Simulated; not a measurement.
# B (alpha): from the first guess to the electronic structure

What volume does B (alpha) take, and is it a metal or an insulator at this level? The pressure is brought towards zero step by step, and the electronic structure follows. The run doesn't test whether this is the element's stable form.

Method: DFT PBE, scalar-relativistic, plane waves, PAW.

### 1 The system as given

It takes space group R-3m (No. 166, trigonal). The conventional cell has a = 4.908 Å, b = 4.908 Å, c = 12.566 Å, α = 90.00°, β = 90.00°, γ = 120.00°. B (site symmetry m) has 6 B at 1.71 to 1.79 Å as nearest neighbours. Around B (site symmetry m) lie 7 B at 1.78 to 2.02 Å.

As a file:

```cif
data_structure
_symmetry_space_group_name_H-M 'P 1'
_symmetry_Int_Tables_number 1
_cell_length_a 5.0570
_cell_length_b 5.0570
_cell_length_c 5.0570
_cell_angle_alpha 58.060
_cell_angle_beta 58.060
_cell_angle_gamma 58.060
_cell_volume 87.38
loop_
_atom_site_label
_atom_site_type_symbol
_atom_site_fract_x
_atom_site_fract_y
_atom_site_fract_z
_atom_site_occupancy
B1 B 0.01040 0.65729 0.01040 1
B2 B 0.01040 0.01040 0.65729 1
B3 B 0.65729 0.01040 0.01040 1
B4 B 0.98960 0.34271 0.98960 1
B5 B 0.98960 0.98960 0.34271 1
B6 B 0.34271 0.98960 0.98960 1
B7 B 0.22060 0.63230 0.22060 1
B8 B 0.22060 0.22060 0.63230 1
B9 B 0.63230 0.22060 0.22060 1
B10 B 0.77940 0.36770 0.77940 1
B11 B 0.77940 0.77940 0.36770 1
B12 B 0.36770 0.77940 0.77940 1
```

### 2 Full relaxation

The input, input.yaml:

```yaml
crystal:
  lattice:
    - [2.454, 1.4168175606, 4.18853]
    - [-2.454, 1.4168175606, 4.18853]
    - [0.0, -2.8336351212, 4.18853]
  atoms:
    - { symbol: B, position: [0.0104, 0.65729, 0.0104] }
    - { symbol: B, position: [0.0104, 0.0104, 0.65729] }
    - { symbol: B, position: [0.65729, 0.0104, 0.0104] }
    - { symbol: B, position: [0.9896, 0.34271, 0.9896] }
    - { symbol: B, position: [0.9896, 0.9896, 0.34271] }
    - { symbol: B, position: [0.34271, 0.9896, 0.9896] }
    - { symbol: B, position: [0.2206, 0.6323, 0.2206] }
    - { symbol: B, position: [0.2206, 0.2206, 0.6323] }
    - { symbol: B, position: [0.6323, 0.2206, 0.2206] }
    - { symbol: B, position: [0.7794, 0.3677, 0.7794] }
    - { symbol: B, position: [0.7794, 0.7794, 0.3677] }
    - { symbol: B, position: [0.3677, 0.7794, 0.7794] }
basis:
  ecutwfc: 420
  ecutrho_ratio: 4
kpoints:
  mp_grid: { grid: [8, 8, 8] }
hamiltonian:
  xc: pbe
scf:
  occupations: { method: gaussian, width: 0.05 }
output:
  forces: true
  stress: true
  eigenvalues: true
relax:
  f_tol: 0.01
  max_steps: 60
  cell: { stress_tol: 0.15 }
```

The runs that follow: A single point with the electronic structure.

Q: Predict the outcome of this session. Wanted: space group; conventional cell; volume; pressure; gap.

**Answer**, as computed:

```
         quantity                                                                        value
      space group                                                               R-3m (No. 166)
conventional cell  a = 4.899 Å, b = 4.899 Å, c = 12.546 Å, α = 90.00°, β = 90.00°, γ = 120.00°
           volume                                                                7.243 Å³/atom
         pressure                                                                    -0.01 GPa
              gap                                                1.47 eV on the path, indirect
```

In words: Over the one relaxation shown the cell moved from 7.28 to 7.24 Å³/atom, a change of -0.5 %, where the pressure is zero within 0.01 GPa. The valence top lies at T and the conduction bottom at F, 1.47 eV higher: an indirect gap; the top 1 eV of the valence band is led by B 2p (95 % of the projected weight), the lowest 0.3 eV of the conduction band by B 2p (81 % of the projected weight). It is the Kohn-Sham gap of a semilocal functional; such gaps usually fall short of measured ones. A measured lattice constant a of B is 4.9085 Å (90 K; “The Effects of Chemical Bonding at Subatomic Resolution: A Case Study on α-Boron”, 2021, pmc:8303496); the calculated 4.899 Å misses it by -0.2 %. 2 values of this kind are on record (4.9085 to 4.9168 Å); this one was drawn at random, those with a stated uncertainty first. The calculation is for 0 K without zero-point motion. A measured lattice constant c of B is 12.5697 Å (90 K; “The Effects of Chemical Bonding at Subatomic Resolution: A Case Study on α-Boron”, 2021, pmc:8303496); the calculated 12.546 Å misses it by -0.2 %. 2 values of this kind are on record (12.5697 to 12.5927 Å); this one was drawn at random, those with a stated uncertainty first.

**Sources of the measured values.**

Α-Boron is a slightly deformed cubic close packing of B₁₂ icosahedra, in which polar atoms form short, strong two-centre bonds to neighbouring icosahedra and equatorial atoms form weaker three-centre bonds that each link three icosahedra [1]. The cell is given here in the hexagonal setting with 36 atoms; the primitive rhombohedral cell holds one icosahedron.

At 90 K, single-crystal X-ray diffraction on a crystal grown from a Pt–B mixture at high pressure gives a = 4.9085 ± 0.0002 Å, c = 12.5697 ± 0.0005 Å and a cell volume of 262.27 ± 0.02 Å³ [1]. At room temperature the same technique gives a = 4.9168 ± 0.0001 Å and c = 12.5927 ± 0.0003 Å [2]. Both axes are thus longer than at 90 K by a little under 0.2%, many times the quoted uncertainties. The 90 K cell is the closer match to a static calculation, though zero-point motion of the light boron atoms still expands it.

The polar–polar bond between icosahedra measures 1.66879 ± 0.00014 Å at 90 K [1] and 1.67170 ± 0.00011 Å at room temperature [2], both from multipolar refinements. Earlier work quoted in [1] gives 1.6676 ± 0.0004 Å from synchrotron powder diffraction with maximum-entropy analysis, taken some 10 K above the 90 K study [2], and 1.6733 ± 0.0005 Å from a single crystal [1].

For the equatorial–equatorial contact, the multipolar refinements give 2.00945 ± 0.00019 Å at 90 K [1] and 2.01316 ± 0.00013 Å at room temperature [2]. The same earlier powder and single-crystal studies give 2.0105 ± 0.0004 Å and 2.0144 ± 0.0003 Å [1].

The 90 K lengths are described as agreeing very well with the earlier ones [1]. Even so, the values span about 0.006 Å for the polar bond and 0.005 Å for the equatorial one, well beyond the stated uncertainties. The step from 90 K to room temperature equals about half of the first span and three-quarters of the second. The earlier single-crystal lengths exceed even the room-temperature ones, so warming to room temperature does not by itself account for them.

Two values of the B 1s level come from elemental boron in general: 188.11 eV for the B–B component of bulk boron with 285 eV photons [5], and 187.5 eV for a reference calibrated to C 1s at 285 eV [6]. These serve only as a coarse guide.

Raman lines between 154 and 1169 cm⁻¹ from laser-deposited films on Si(100) are assigned to β₁₂ and χ₃ borophene [4], and a density of 2.29 ± 0.02 g/cm³ belongs to sintered β-boron [3]. Neither describes α-boron.

Sources

[1] "The Effects of Chemical Bonding at Subatomic Resolution: A Case Study on α-Boron" (2021, doi:10.3390/molecules26144270)
[2] "HTD2: a single-crystal X-ray diffractometer for combined high-pressure/low-temperature experiments at laboratory scale" (2022, doi:10.1107/S160057672200766X)
[3] "Polycrystalline {\gamma}-boron: As hard as polycrystalline cubic boron nitride" (2012, arXiv:1203.1748)
[4] "Influence of plasma kinetic energy during the pulsed laser deposition of borophene films on silicon (100)" (2023, doi:10.1039/d3ra04601j)
[5] "Adsorption of Atomic Hydrogen on Hydrogen Boride Sheets Studied by Photoelectron Spectroscopy" (2024, doi:10.3390/ma17194806)
[6] "Evaluating Electrolyte–Anode Interface Stability in Sodium All-Solid-State Batteries" (2022, doi:10.1021/acsami.2c12759)

“The Effects of Chemical Bonding at Subatomic Resolution: A Case Study on α-Boron”, 2021, pmc:8303496 reports, for a bulk crystal of B at 90 K: lattice constant a 4.9085 ± 0.0002 Å; lattice constant c 12.5697 ± 0.0005 Å.

Wall-clock times with 12 atoms in the input: PBE single point, 5.4 s; PBE cell relaxation, 9.1 s. They ran on 8 threads (processor not recorded). Each time covers all that its run computed. The program was a development build.
